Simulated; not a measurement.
Pb: equation of state with r2SCAN

Pb:

```
Pb
1.0
     3.48000    0.00000    0.00000
    -1.74000    3.01377    0.00000
     0.00000    0.00000    5.59000
Pb
2
Cartesian
  1.7400 1.0046 4.1925
  0.0000 2.0092 1.3975
```

This isn't the form of Pb at room conditions, which is fcc.

```
Program             : unnamed code
Task                : equation of state
Functional          : r2SCAN
Potentials or basis : built-in PAW
Cutoff              : 500 eV
Density cutoff      : 2000 eV
k mesh              : 9 × 9 × 5
Occupations         : fermi-dirac, width 0.05 eV
Spin                : no spin polarisation
```

| Property | Result |
| --- | --- |
| Equilibrium volume | 31.12 Å³/atom (rough: see the caveat) |
| Bulk modulus at fixed shape and positions | 41 GPa (rough) |

Energy against volume, from the lowest point:
| volume (Å³/atom) | energy (meV/atom) |
| --- | --- |
| 27.555 | 67.84 |
| 28.141 | 45.28 |
| 28.727 | 27.95 |
| 29.314 | 15.25 |
| 29.900 | 6.67 |
| 30.486 | 1.73 |
| 31.073 | 0.00 |

All runs of the series together: 22 s on 2 threads of Arm Neoverse V1 (shared host).

Caveat: the minimum lies near or beyond the end of the volumes run; the cell was scaled at fixed shape and fractional positions, which overstates the stiffness of a crystal with free parameters, most of all of layers and chains; the PAW data sets were made with another functional, which shifts forces and pressure a little. Spin-orbit coupling is left out, which matters for the levels of Pb.
